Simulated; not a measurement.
TiSi: the effect of functional

Crystal: TiSi.

```
Ti Si
1.0
     3.77345    0.00000    0.00000
     0.00000    1.79457    2.12512
     0.00000   -1.79457    2.12512
Ti Si
1 1
Direct
  0.00000 0.04484 0.04484
  0.50000 0.55666 0.55666
```

The cell comes from a database or a generator and needn't be the stable form of this composition.

The cell isn't the ideal one: volume scaled by 0.98.

Alike in all runs:

```yaml
Program: an electronic-structure code
Task: single point
Potentials_or_basis: built-in PAW
k_mesh: 7 × 10 × 10
Occupations: fermi-dirac, width 0.05 eV
Spin: no spin polarisation
```

```csv
functional,cutoff,pressure (GPa),largest force (eV/Å)
LDA,420 eV (not typed: the program's choice for these potentials),?,?
PBEsol,420 eV (not typed: the program's choice for these potentials),-1.7,0.05
r2SCAN,500 eV (not typed: the program's choice for these potentials),0.9,0.05
```

Question: What does the run with functional LDA give?

Answer: Pressure -5.4 GPa; largest force 0.04 eV/Å.

Caveats: the PAW data sets come from PBE, with cores solved anew for the run's functional, which leaves a small shift of forces and pressure.

Wall times with 2 atoms in the input: LDA single point, 6.8 s; PBEsol single point, 7.1 s; r2SCAN single point, 13 s. They ran on 2 threads of Intel Xeon at 2.5 GHz (Skylake/Cascade Lake). The times give a sense of scale, and aren't a controlled comparison. The hosts were shared with other jobs. The program was a development build.
